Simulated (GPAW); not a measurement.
# HfTe2 (P-3m1) in GPAW: notebook

One crystal, HfTe2, is run at these levels: r2SCAN, PBEsol, RPBE; tasks: band structure.

All numbers are computed with GPAW 26.7.0; they aren't measurements. Logs are shortened: lines on timing, memory, paths and dates and some standing lists are left out, and cuts for length are marked. The log counts tension as positive stress, the text compression.

**1. Starting point**

The structure is trigonal, space group P-3m1 (No. 164). The conventional cell has a = 3.992 Å, b = 3.992 Å, c = 7.032 Å, α = 90.00°, β = 90.00°, γ = 120.00°. Hf (site symmetry -3m) has 6 Te at 2.89 Å as nearest neighbours. Around Te (site symmetry 3m) lie 3 Hf at 2.89 Å.

The cell is a database's computed one.

**2. Band structure, r2SCAN, spin-orbit coupling, no magnetisation**

The input, run.py:

```python
import numpy as np
from ase.dft.bandgap import bandgap
from ase.io import read, write
from ase.units import Bohr, GPa
from gpaw import GPAW, PW
from gpaw.elf import elf_from_dft_calculation
from gpaw.spinorbit import soc_eigenstates

atoms = read('POSCAR')

calc = GPAW(mode=PW(600),
            xc='MGGA_X_R2SCAN+MGGA_C_R2SCAN',
            kpts={'size': (6, 6, 3), 'gamma': True},
            occupations={'name': 'fermi-dirac', 'width': 0.05},
            nbands=24,
            convergence={'density': 1e-05, 'energy': 1e-05},
            maxiter=150,
            txt='gpaw.txt')
atoms.calc = calc
energy = atoms.get_potential_energy()
forces = atoms.get_forces()
stress = atoms.get_stress()
calc.write('gs.gpw')
write('result.traj', atoms)
print(f'Energy: {energy:.6f} eV')
print('Forces (eV/A):')
print(forces.round(4))
print('Stress (GPa):', (stress / GPa).round(3))
print('Fermi level:', round(calc.get_fermi_level(), 4), 'eV')
print(f'Gap: {bandgap(calc)[0]:.4f} eV, direct: {bandgap(calc, direct=True)[0]:.4f} eV')

# fields on the real-space grid
write('density.cube', atoms, data=calc.get_pseudo_density() * Bohr**3)
write('potential.cube', atoms, data=calc.get_electrostatic_potential())
write('elf.cube', atoms, data=elf_from_dft_calculation(calc).data)

path = atoms.cell.bandpath('GMKGALHA,LM,KH', npoints=60, eps=1e-4)
bs_calc = calc.fixed_density(kpts=path, symmetry='off', nbands=41,
                             convergence={'bands': 'CBM+6.0', 'eigenstates': 1e-6}, txt='bands.txt')
bs = bs_calc.band_structure()
bs.write('bs.json')
print(f'Gap on the path: {bandgap(bs_calc)[0]:.4f} eV')

soc = soc_eigenstates(bs_calc, theta=0, phi=0, ignore_xc_potential=True)
np.savetxt('soc_bands.dat', soc.eigenvalues(), fmt='%.4f')
mesh = soc_eigenstates('gs.gpw', theta=0, phi=0, ignore_xc_potential=True)
np.savetxt('soc_mesh.dat', mesh.eigenvalues(), fmt='%.4f')
print('Fermi level with spin-orbit coupling:', round(mesh.fermi_level, 4), 'eV')
```

The input, POSCAR:

```
HfTe2
1.0
    3.9924001523      0.0000000000      0.0000000000
   -1.9962000762      3.4575199540      0.0000000000
    0.0000000000      0.0000000000      7.0323627100
Hf Te
1 2
Direct
    0.0000000000      0.0000000000      0.0000000000
    0.6666666667      0.3333333333      0.7526993500
    0.3333333333      0.6666666667      0.2473006500
```

Potentials or basis: GPAW PAW data sets (gpaw-data 1.2.1), pw.

On the command line:

```sh
$ OMP_NUM_THREADS=1 python run.py
```

gpaw.txt:

```text
__  _  _
 | _ |_)|_||  |
 |__||  | ||/\| - 26.7.0

Input parameters:
  mode=PW(ecut=600.0),
  convergence={'density': 1e-05, 'energy': 1e-05},
  kpts=MonkhorstPack(size=(6, 6, 3), gamma=True),
  maxiter=150,
  nbands=24,
  occupations=Occupations(name='fermi-dirac', width=0.05),
  xc=XC(name='MGGA_X_R2SCAN+MGGA_C_R2SCAN')

Diagonalizing LCAO Hamiltonian
Converting LCAO to pw mode

             Te

         Te

       Hf

Atoms  # Å, Bohr magnetons
|   | symbol |         x |        y |        z |    initial magnetic moments |
|---|--------|-----------|----------|----------|-----------------------------|
| 0 |     Hf |  0.000000 | 0.000000 | 0.000000 | ( 0.0000,  0.0000,  0.0000) |
| 1 |     Te |  1.996200 | 1.152507 | 5.293255 | ( 0.0000,  0.0000,  0.0000) |
| 2 |     Te | -0.000000 | 2.305013 | 1.739108 | ( 0.0000,  0.0000,  0.0000) |

Unit cell  # Å
| periodic |         x |        y |        z |  lengths |     angles |
|----------|-----------|----------|----------|----------|------------|
|      yes |  3.992400 | 0.000000 | 0.000000 | 3.992400 |  90.000000 |
|      yes | -1.996200 | 3.457520 | 0.000000 | 3.992400 |  90.000000 |
|      yes |  0.000000 | 0.000000 | 7.032363 | 7.032363 | 120.000000 |

Number of symmetries: 12
Symmetry operations  # r_c * U_cc + t_c -> r_c
|    | kind |            matrix            |
|----|------|------------------------------|
|  0 |  σ   |  1, 1, 0,  0,-1, 0,  0, 0, 1 |
|  1 |  S6  |  1, 1, 0, -1, 0, 0,  0, 0,-1 |
|  2 |  E   |  1, 0, 0,  0, 1, 0,  0, 0, 1 |
|  3 |  C2  |  1, 0, 0, -1,-1, 0,  0, 0,-1 |
|  4 |  C2  |  0, 1, 0,  1, 0, 0,  0, 0,-1 |
|  5 |  C3  |  0, 1, 0, -1,-1, 0,  0, 0, 1 |
|  6 |  S6  |  0,-1, 0,  1, 1, 0,  0, 0,-1 |
|  7 |  σ   |  0,-1, 0, -1, 0, 0,  0, 0, 1 |
|  8 |  σ   | -1, 0, 0,  1, 1, 0,  0, 0, 1 |
|  9 |  i   | -1, 0, 0,  0,-1, 0,  0, 0,-1 |
| 10 |  C3  | -1,-1, 0,  1, 0, 0,  0, 0, 1 |
| 11 |  C2  | -1,-1, 0,  0, 1, 0,  0, 0,-1 |

BZ-sampling:
  Number of BZ points: 108
  Number of IBZ points: 17

  Monkhorst-Pack size: [6, 6, 3]
  Monkhorst-Pack shift: [0.08333333333333333, 0.08333333333333333, 0.0]

K-points  # in reciprocal-cell coordinates
|     |                                coordinates |     weight |
|-----|--------------------------------------------|------------|
|   0 | (  0.00000000,   0.00000000,   0.00000000) | 0.00925926 |
|   1 | (  0.00000000,   0.00000000,   0.33333333) | 0.01851852 |
|   2 | (  0.16666667,   0.00000000,  -0.33333333) | 0.05555556 |
|   3 | (  0.16666667,   0.00000000,   0.00000000) | 0.05555556 |
|   4 | (  0.16666667,   0.00000000,   0.33333333) | 0.05555556 |
|   5 | (  0.33333333,  -0.16666667,   0.00000000) | 0.05555556 |
|   6 | (  0.33333333,  -0.16666667,   0.33333333) | 0.11111111 |
|   7 | (  0.33333333,   0.00000000,  -0.33333333) | 0.05555556 |
|   8 | (  0.33333333,   0.00000000,   0.00000000) | 0.05555556 |
|   9 | (  0.33333333,   0.00000000,   0.33333333) | 0.05555556 |
| ... |                                            |            |
|  16 | (  0.50000000,   0.50000000,   0.33333333) | 0.05555556 |

Plane wave coefficients: 3273
Cutoff: 600.0 eV

Spin-components: 1 (collinear spins)
Bands:           24
Projectors:      16
Spin-degeneracy: 2
Datatype:        complex128

Parallelization:
  kpt:    1
  domain: 1
  band:   1

Density:
  Valence electrons: 24.0
  Components: 1
  Grid points: [24 24 40]
  Charge: 0.0  # |e|

Potential:
  Grid points: [24 24 40]

species:
  Hf:
    name:    Hafnium
    Z:       72.0
    valence: 12
    core:    60
    charge:  0.0  # [|e|]
    compensation charges:
      type: gauss
      rc: 0.41  # [Å]
      lmax: 2
    cutoffs:
      filter: 2.36  # [Å]
      core: 4.02  # [Å]
    projectors
    | kind |    occ | energy [eV] | rcut [Å] |
    |------|--------|-------------|----------|
    |   5s |  2.000 |     -66.831 |    1.397 |
    |   6s |  2.000 |      -5.097 |    1.397 |
    |   5p |  6.000 |     -35.599 |    1.307 |
    |   6p |  0.000 |      -1.401 |    1.307 |
    |   5d |  2.000 |      -2.699 |    1.334 |
    |    d |        |      24.513 |    1.334 |

    Using partial waves for Hf as LCAO basis

  Te:
    name:    Tellurium
    Z:       52.0
    valence: 6
    core:    46
    charge:  0.0  # [|e|]
    compensation charges:
      type: gauss
      rc: 0.36  # [Å]
      lmax: 2
    cutoffs:
      filter: 2.09  # [Å]
      core: 3.17  # [Å]
    projectors
    | kind |    occ | energy [eV] | rcut [Å] |
    |------|--------|-------------|----------|
    |   5s |  2.000 |     -15.089 |    1.180 |
    |   5p |  4.000 |      -5.955 |    1.196 |
    |    s |        |      12.123 |    1.180 |
    |    p |        |      21.256 |    1.196 |
    |    d |        |       0.000 |    1.238 |

    Using partial waves for Te as LCAO basis

Reference energy: -779467.482143  # eV

eigensolver:
  PPCG
  Converge bands: occupied
  niter=2

density mixing:
  MSR1-Mixer
  Pratt-step length: 0.05
  Maximum mixing coefficient: 0.75
  Old densities: 10
  SVD Regularization: 0.005
  Good broyden scale: 1.0
  Trust region scale: 1.0
  Backstep threshold: 4.0
  History deletion threshold: 6.0
  Fourier metric: weight=20.0, sigma=0.015

occupation numbers:
  Fermi-Dirac:
    width: 0.0500  # eV

poisson solver:
  ecut: 4800.0  # eV

xc functional:
  name: MGGA_X_R2SCAN+MGGA_C_R2SCAN with 2 nearest neighbor stencil

convergence criteria:
- Maximum integral of absolute [dens]ity change: 1e-05 electrons / valence electron
- Maximum [total energy] change in last 3 cyles: 1e-05 eV / valence electron
- Maximum integral of absolute [eigenst]ate change: 4e-08 eV^2 / valence electron
maximum number of iterations: 150

SCF iterations
|iter     | |      energy | eigst |  dens |
|---------|-|-------------|-------|-------|
|iter:   1| |  -63.572135 | -0.28 |       |
|iter:   2| |  -60.024590 | -1.48 | -1.16 |
|iter:   3| |  -60.091736 | -1.47 | -1.15 |
|iter:   4| |  -60.097308 | -2.46 | -1.51 |
|iter:   5| |  -60.068978 | -3.16 | -1.65 |
|iter:   6| |  -60.069568 | -3.43 | -2.04 |
|iter:   7| |  -60.069809 | -4.53 | -2.55 |
|iter:   8| |  -60.069748 | -5.85 | -3.16 |
|iter:   9| |  -60.069746c| -7.13 | -4.07 |
|iter:  10| |  -60.069745c| -8.23c| -4.56 |
|iter:  11| |  -60.069745c| -8.55c| -5.14c|

Converged in 11 steps
Energy contributions relative to reference atoms: (reference = -779467.482143)

Energy contributions:
  Kinetic:          21.812168
  Coulomb:         -22.260995
  Zero:             -0.607988
  External:          0.000000
  Xc:              -59.008190
  Entropy:          -0.009479
  Spinorbit:         0.000000
  ----------------------------
  Free energy:     -60.074485
  Extrapolated:    -60.069745

dipole moment: (-7.230170, -12.523022, -25.470984)  # |e|*Ang

Fermi level: 5.798
Eigenvalues  # (at kpt = [0.000, 0.000, 0.000])
| band index |      eig [eV] | occ [0-2] |
|------------|---------------|-----------|
|          0 |       -59.241 |     2.000 |
|        ... |               |           |
|          2 |       -27.320 |     2.000 |
|          3 |       -27.320 |     2.000 |
|          4 |        -6.893 |     2.000 |
|          5 |        -5.546 |     2.000 |
|          6 |         0.541 |     2.000 |
|          7 |         3.244 |     2.000 |
|          8 |         3.245 |     2.000 |
|          9 |         5.324 |     2.000 |
|         10 |         5.867 |     0.402 |
|         11 |         5.867 |     0.402 |
|         12 |         6.667 |     0.000 |
|         13 |         6.669 |     0.000 |
|         14 |         6.722 |     0.000 |
|         15 |         9.790 |     0.000 |
|         16 |         9.790 |     0.000 |
|         17 |        10.548 |     0.000 |
|        ... |               |           |
|         23 |        17.106 |     0.000 |

No gap
No difference between direct/indirect transitions

Forces  # eV/Ang
|       x |        y |        z |
|---------|----------|----------|
| 0.00000 |  0.00000 |  0.00000 |  # Hf   0
| 0.00000 | -0.00000 | -0.03088 |  # Te   1
| 0.00000 |  0.00000 |  0.03088 |  # Te   2

Stress tensor  # eV/Ang^3
|         x |         y |         z |
|-----------|-----------|-----------|
| -0.001492 | -0.000000 |  0.000000 |
| -0.000000 | -0.001492 |  0.000000 |
|  0.000000 |  0.000000 | -0.000889 |

# Writing to gs.gpw (mode='')
```

It took 4.2 min on 1 thread of Arm Neoverse V2, shared host; peak memory 0.57 GiB.

Results:

- Free energy: -60.0745 eV
- Pressure: 0.2 GPa
- Largest force: 0.031 eV/Å
- Band gap along the path: none (metal or under the smearing width)

Forces in eV/Å, atoms in the order of the input:
```
Hf   0.000  0.000  0.000
Te   0.000  0.000 -0.031
Te   0.000  0.000  0.031
```

Stress tensor (GPa, compression positive):
```
0.24 0.00 0.00
0.00 0.24 0.00
0.00 0.00 0.14
```

Levels at the corners of the path, in eV from the Fermi level:
```tsv
point	band 21	band 22	band 23	band 24	band 25	band 26	band 27	band 28
Γ	0.14	0.14	0.47	0.47	0.69	0.69	0.85	0.85
M	-2.54	-2.54	-1.50	-1.50	0.12	0.12	2.23	2.23
K	-2.62	-2.62	-2.54	-2.53	1.43	1.43	2.18	2.18
Γ	0.14	0.14	0.47	0.47	0.69	0.69	0.85	0.85
A	-0.39	-0.39	0.33	0.33	0.78	0.78	0.83	0.83
L	-1.91	-1.91	-1.10	-1.10	-0.08	-0.08	2.24	2.24
H	-2.37	-2.36	-2.30	-2.30	1.51	1.51	1.76	1.76
A	-0.39	-0.39	0.33	0.33	0.78	0.78	0.83	0.83
L	-1.91	-1.91	-1.10	-1.10	-0.08	-0.08	2.24	2.24
M	-2.54	-2.54	-1.50	-1.50	0.12	0.12	2.23	2.23
K	-2.62	-2.62	-2.54	-2.53	1.43	1.43	2.18	2.18
H	-2.37	-2.36	-2.30	-2.30	1.51	1.51	1.76	1.76
```

Caveat: spin-orbit coupling was added after a scalar SCF, so levels and gaps hold it while energy, forces, pressure and moments don't; this program's spin-orbit splittings come out too wide for heavy elements; the PAW data sets were made with another functional, which shifts forces and pressure a little.

(Part 1 of 2 ends here.)
